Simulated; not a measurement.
# A run on CoSn₂ that went wrong

Someone meant to compute CoSn₂ with r2SCAN, plane waves and PAW and wrote this input.

```yaml
crystal:
  lattice:
    - [-3.1825, 3.1825, 2.7285]
    - [3.1825, -3.1825, 2.7285]
    - [3.1825, 3.1825, -2.7285]
  atoms:
    - { symbol: Co, position: [0.25, 0.25, 0.0], spin: 1.11 }
    - { symbol: Co, position: [0.75, 0.75, 0.0], spin: -1.12 }
    - { symbol: Sn, position: [0.658, 0.158, 0.816] }
    - { symbol: Sn, position: [0.158, 0.342, 0.5] }
    - { symbol: Sn, position: [0.342, 0.842, 0.184] }
    - { symbol: Sn, position: [0.842, 0.658, 0.5] }
basis:
  ecutwfc: 500
kpoints:
  mp_grid: { grid: [8, 8, 8] }
hamiltonian:
  xc: r2scan
  hubbard: { sites: [{ species: Fe, l: d, u_eff: 4.0 }] }
scf:
  occupations: { method: gaussian, width: 0.1 }
output:
  forces: true
  stress: true
  eigenvalues: true
  populations: true
magnetization:
  spin_polarized: true
```

Command:

```bash
dft run input.yaml --threads 1 --pin off --max-ram 2560MiB --backend cpu --events-out ev --progress --plain --runs-dir out
```

Output, shortened:

```text
Error: inconsistent input (hamiltonian.hubbard.sites[].species, crystal.atoms): hamiltonian.hubbard: Fe is not a species of this cell
```

Question: Why did this happen?

Answer: The fault is a Hubbard U on a species that isn't in the cell. The entry names no atom of the cell. The cure is the entry removed.

Fix (which also takes the starting moments of the reference run):

```diff
 crystal:
   atoms:
-    - { symbol: Co, position: [0.25, 0.25, 0.0], spin: 1.11 }
-    - { symbol: Co, position: [0.75, 0.75, 0.0], spin: -1.12 }
+    - { symbol: Co, position: [0.25, 0.25, 0.0], spin: 1.22 }
+    - { symbol: Co, position: [0.75, 0.75, 0.0], spin: -1.39 }
 hamiltonian:
-  hubbard: { sites: [{ species: Fe, l: d, u_eff: 4.0 }] }
```

The mended run converges, with a pressure of -0.68 GPa, a largest force of 0.859 eV/Å, no gap, site moments (μB) Co +1.01, Co -1.02.

Time of the mended run: 5.2 min on 1 thread of Oxide Virtual Turin-like Processor (Zen 5), on a shared host, peak memory 1.1 GiB.